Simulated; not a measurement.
The system is SiO2.

```
Si O
1.0
    -2.47729    2.47729    3.65567
     2.47729   -2.47729    3.65567
     2.47729    2.47729   -3.65567
Si O
2 4
Direct
  0.75000 0.25000 0.50000
  0.00000 0.00000 0.00000
  0.87500 0.02821 0.65321
  0.77821 0.12500 0.15321
  0.97179 0.62500 0.84679
  0.37500 0.22179 0.34679
```

The cell comes from a database or a generator and needn't be the stable form of this composition.

Base run:

* Program: an electronic-structure code
* Functional: PBE
* Potentials or basis: built-in PAW
* Cutoff: 250 eV
* Density cutoff: 1000 eV
* k mesh: 8 × 8 × 8
* Occupations: fermi-dirac, width 0.05 eV
* Spin: no spin polarisation

Its results: band gap on the k mesh 5.79 eV, direct; pressure 6.7 GPa; largest force 0.483 eV/Å.

Q: The run is repeated on the same cell with these changes: cutoff from 250 eV to 420 eV (not typed: the program's choice for these potentials); k mesh from 8 × 8 × 8 to 3 × 3 × 3. What comes out?

A: Band gap on the k mesh 5.92 eV, direct; pressure 4.4 GPa; largest force 0.271 eV/Å.

Caveats: some runs use coarse meshes; the pressure holds a Pulay correction of +61.4 GPa for the finite cutoff (some runs); the cutoff lies under the one recommended for these potentials (some runs); odd divisions of the mesh miss points on the zone boundary, where band edges often lie, so the gap on the mesh can be too wide (some runs).

A k mesh can miss the band edges.

Of two timed runs behind this (PBE single point; inputs of 6 atoms), the shorter needed 0.86 s of wall time and the longer 4.8 s, on 2 threads of Arm Neoverse V1. Launch command: `dft run input.yaml --threads 2 --pin off --max-ram 5632MiB --backend cpu --events-out ev --progress --plain --runs-dir out`. The hosts were shared with other jobs. The program was a development build.
